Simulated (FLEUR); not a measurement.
## MnBr2 under changes of volume

One of the cells (26.075 Å³/atom); the others are scaled copies at fixed shape and fractional positions:

```
Br Mn
1.0
     3.82000    0.00000    0.00000
    -1.91000    3.30822    0.00000
     0.00000    0.00000    6.19000
Br Mn
2 1
Direct
  0.66667 0.33333 0.75000
  0.33333 0.66667 0.25000
  0.00000 0.00000 0.00000
```

```yaml
Program: FLEUR MaX-R8.1 (later development tree)
Functional: PBEsol
Potentials_or_basis: all-electron
Basis: FLAPW
Kmax: 4.28 1/bohr
k_mesh: 8 × 8 × 5
Occupations: fermi-dirac, width 0.05 eV
Spin: collinear spin, ferromagnetic start
Starting_moments: "[0.0, 0.0, 4.001] μB"
```

```tsv
volume (Å³/atom)	energy over the lowest point (meV/atom)	gap on the mesh (eV)
24.511	3.07	1.11
25.032	0.00	1.20
25.554	0.24	1.29
26.075	3.45	1.36
26.597	?	?
27.118	17.56	1.51
27.640	27.91	1.57
```

Task: What does the run at 26.597 Å³/atom give?

Result: Energy over the lowest point 9.31 meV/atom; gap on the mesh 1.44 eV.

Worked out: A Birch-Murnaghan fit of order 3 (a polynomial in V^(-2/3)) to the other rows has its minimum at 25.25 Å³/atom with B0 = V·E''(V) = 47 GPa and B' = 4.5 at fixed shape and positions, which overstates the stiffness. It gives 9.33 meV/atom at 26.597 Å³/atom, against the run's 9.31. A parabola through the other rows of the gap, of slope 3.63 eV per unit of ln V there, gives 1.44 eV, against the run's 1.44.

Energies are extrapolated to zero smearing.

Caveats: an odd mesh through Γ misses points on the zone boundary, where band edges often lie; this functional lacks dispersion, which binds the layers, so the pressure and a relaxed spacing across them are unreliable. Spin-orbit coupling on Br is left out.

Time and hardware: 7 timed runs behind this (PBEsol equation of state; inputs of 3 atoms) took 83 s to 1.8 min of wall time each (median 90 s), on 4 MPI ranks of Intel Xeon Platinum 8488C (Sapphire Rapids). Launch command: `inpgen -f crystal.txt -profile fastHighL; mpirun -n 4 fleur_MPI -pe_per_kpt 1`. The hosts were shared, so the times are rough.
